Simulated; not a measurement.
Write the native input for the program that does the following.

* Task: single point
* Functional: PBEsol
* Potentials or basis: all-electron LAPW, scalar-relativistic
* Cutoff: 227 eV (chosen from the basis error)
* Basis error allowed: 0.001 eV/atom
* k mesh: 10 × 10 × 6
* Occupations: fermi-dirac, width 0.05 eV
* Spin: no spin polarisation

Crystal: TiNb.

```
Nb Ti
1.0
     1.64100   -2.31805    0.00000
     1.64100    2.31805    0.00000
     0.00000    0.00000    4.64595
Nb Ti
1 1
Direct
  0.00000 0.00000 0.00000
  0.50000 0.50000 0.50000
```

The cell comes from a database or a generator and needn't be the stable form of this composition.

The input as run:

input.yaml

```yaml
crystal:
  lattice:
    - [1.64100443, -2.31804545, 0.0]
    - [1.64100443, 2.31804545, 0.0]
    - [0.0, 0.0, 4.64594597]
  atoms:
    - { symbol: Nb, position: [0.0, 0.0, 0.0] }
    - { symbol: Ti, position: [0.5, 0.5, 0.5] }
kpoints:
  mp_grid: { grid: [10, 10, 6] }
scf:
  occupations: { method: fermi_dirac, width: 0.05 }
hamiltonian:
  xc: pbesol
  pseudopotentials: { kind: all_electron, lapw: { basis_error: 0.001 } }
output:
  forces: true
  stress: true
  eigenvalues: true
  populations: true
```

Potentials or basis: all-electron LAPW, scalar-relativistic.

Launch:

```sh
$ dft run input.yaml --threads 1 --pin off --max-ram 3072MiB --backend cpu --events-out ev --progress --plain --runs-dir out
```

Results of the run:

```
Pressure               : -5.8 GPa
Band gap on the k mesh : none (metal or under the smearing width)
Loewdin charges        : Nb -0.26; Ti +0.40 e
```

Caveat: the atomic charges don't sum to the cell's charge.

Wall time 37 s on 1 thread of Arm Neoverse V1, on a shared host, peak memory 0.49 GiB.
